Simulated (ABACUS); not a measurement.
Crystal: LaSe.

```
La Se
1.0
     0.00000    3.03000    3.03000
     3.03000    0.00000    3.03000
     3.03000    3.03000    0.00000
La Se
1 1
Cartesian
  0.0000 0.0000 0.0000
  3.0300 3.0300 3.0300
```

| Property | Result |
| --- | --- |
| Program | ABACUS 3.10.1 |
| Task | single point |
| Functional | PBE |
| Potentials or basis | PseudoDojo NC SR 0.4.1 PBE standard |
| Cutoff | 1510 eV |
| Density cutoff | 6041 eV |
| Basis | DZP LCAO (the cutoffs set its grid) |
| k mesh | 8 × 8 × 8 |
| Occupations | fermi-dirac, width 0.05 eV |
| Spin | no spin polarisation |

On this cell: pressure 2.4 GPa; largest force zero by symmetry; band gap on the k mesh none (metal or under the smearing width).

The same run follows on a disturbed copy (atoms moved at random, drawn with an rms of 0.05 Å):

```xyz
2
Lattice="0.0000 3.0300 3.0300 3.0300 0.0000 3.0300 3.0300 3.0300 0.0000" Properties=species:S:1:pos:R:3 pbc="T T T"
La   -0.0287   -0.0106    0.0302
Se    3.0391    3.0469    3.0044
```

What does the disturbed cell give?

The energy (extrapolated to zero smearing) moves by +8.9 meV/atom; pressure 2.6 GPa; largest force 0.483 eV/Å; band gap on the k mesh none (metal or under the smearing width).

Forces in eV/Å, atoms in the order of the input:
```
La   0.250  0.181 -0.372
Se  -0.250 -0.181  0.372
```

Stress tensor (GPa, compression positive):
```
 2.56 -0.03  0.06
-0.03  2.51  0.04
 0.06  0.04  2.71
```

Caveats: the atomic orbitals were generated for these runs and aren't a published set; the basis of atomic orbitals isn't converged, which shifts pressures, moduli and gaps.

Timing: of two timed runs behind this (PBE single point; inputs of 2 atoms), the shorter took 7.7 s of wall time and the longer 12 s, on 4 MPI ranks of AMD EPYC 7B13 (Zen 3). Launch command: `OMP_NUM_THREADS=1 mpirun -np 4 abacus > log`. The hosts were shared with other jobs.
